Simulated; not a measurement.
These are results of an electronic-structure code, DFT PBE, scalar-relativistic, plane waves, PAW, not measurements. All cells share a 420 eV cutoff and Γ-centred k meshes spaced about 0.3 Å⁻¹ or finer (0.25 for metals, 2π included). No spin polarisation. Cell and atoms relax within the symmetry of the start, first on a coarse mesh.

One candidate of a structure search for ZrC was built on the sites of a database cell of TePt (P6_3/mmc), with a guessed size:

```
CELL_PARAMETERS angstrom
3.47473 0.00000 0.00000
-1.73737 3.00920 0.00000
0.00000 0.00000 4.60311
ATOMIC_POSITIONS crystal
Zr 0.33333 0.66667 0.25000
Zr 0.66667 0.33333 0.75000
C 0.00000 0.00000 0.00000
C 0.00000 0.00000 0.50000
```

Question: Where does the relaxation end?

Answer: It goes from P6_3/mmc at 12.0 Å³/atom to P6_3/mmc at 13.0 Å³/atom, and is of the anti-nickel arsenide type. Conventional cell: a = 3.375 Å, c = 5.286 Å. Zr is surrounded by 6 C at 2.35 Å; C is surrounded by 6 Zr at 2.35 Å and 2 C at 2.64 Å.

```cif
data_structure
_symmetry_space_group_name_H-M 'P 1'
_symmetry_Int_Tables_number 1
_cell_length_a 3.3747
_cell_length_b 3.3747
_cell_length_c 5.2865
_cell_angle_alpha 90.000
_cell_angle_beta 90.000
_cell_angle_gamma 120.000
_cell_volume 52.14
loop_
_atom_site_label
_atom_site_type_symbol
_atom_site_fract_x
_atom_site_fract_y
_atom_site_fract_z
_atom_site_occupancy
Zr1 Zr 0.33333 0.66667 0.25000 1
Zr2 Zr 0.66667 0.33333 0.75000 1
C1 C 0.00000 0.00000 0.00000 1
C2 C 0.00000 0.00000 0.50000 1
```

Question: Compare it with the best structure found for ZrC at this level.

Answer: It lies 168 meV/atom above the lowest cell, into which a measured cell (COD) also relaxes. That cell is of the rock salt type. Space group Fm-3m (No. 225), cubic, a = 4.709 Å. Zr is surrounded by 6 C at 2.35 Å; C has 6 Zr at 2.35 Å. Counting C atoms around Zr (those within 1.25 times the shortest such distance or 1.15 times the sum of covalent radii), the guess's end and the lowest cell both have Zr 6. The lowest cell has 13.0 Å³/atom and no gap on its mesh; the guess's end has none either.

Trial moments fell under 0.15 μB along the way in P6_3/mmc; another start might hold them. The guess's end is held by its symmetry and can be a saddle point. Forms with larger cells weren't tried and may lie lower. Some structure types and database cells were kept out of the candidates from the start, so a known form may be missing.

Wall times, where recorded: PBE single point (4 atoms), 5.4 s; PBE cell relaxation (4 runs, 2 to 4 atoms), 13 to 28 s each. They ran on one thread of Arm Neoverse V1. Launch command: `dft run input.yaml --threads 1 --pin off --max-ram 2560MiB --backend cpu --events-out ev --progress --plain --runs-dir out`. The times give a sense of scale, and aren't a controlled comparison. The hosts were shared, and the program was a development build.
